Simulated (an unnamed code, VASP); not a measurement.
**Two plane-wave programs on LaH3**

```xyz
4
Lattice="0.0000 2.7865 2.7865 2.7865 0.0000 2.7865 2.7865 2.7865 0.0000" Properties=species:S:1:pos:R:3 pbc="T T T"
La    0.0235    0.0031   -0.0053
H     1.4146    1.3314    1.3821
H     4.2329    4.1593    4.1895
H     2.7955    2.8049    2.8094
```

Change from the starting cell: atoms moved at random, drawn with an rms of 0.05 Å.

Alike in both runs: task single point; functional PBE; k mesh 8 × 8 × 8; occupations fermi-dirac, width 0.05 eV; no spin polarisation.

```csv
,VASP,unnamed code
version,VASP 6.6.1,unnamed code
potentials or method,"VASP PAW PBE potentials, release 64 (La, H)",unnamed-code PAW
plane-wave cutoff (eV),520,420
valence electrons in the cell,14,14
```

|  | VASP | unnamed code | unnamed code less VASP |
| --- | --- | --- | --- |
| gap on the k mesh at the Fermi level (eV) | none | none | - |
| pressure (GPa) | -0.4 | -0.1 | +0.25 |
| largest component of the traceless stress (GPa) | 0.21 | 0.21 | +0.007 |
| rms of the force components (eV/Å) | 0.090 | 0.090 | +0.0003 |

Atom by atom the forces differ by 0.000 eV/Å (rms over components). A gap of «none» marks a metal or a gap that the smearing closes.

The runs have no spin-orbit coupling, so splittings on La are missing.

Run times:

|  | VASP | unnamed code |
| --- | --- | --- |
| wall time | not given | 6.4 s |
| run on | 1 core | 2 threads |
| processor | AMD EPYC 7R43 (Zen 3) | Arm Neoverse V1 |
| launch command | `mpirun -np 1 vasp_std > vasp.out` | `dft run input.yaml --threads 2 --pin off --max-ram 5120MiB --backend cpu --events-out ev --progress --plain --runs-dir out` |

Each time is that of a single run on a host shared with other jobs, which can slow it. A run may also have computed things that aren't shown. The unnamed code was a development build.
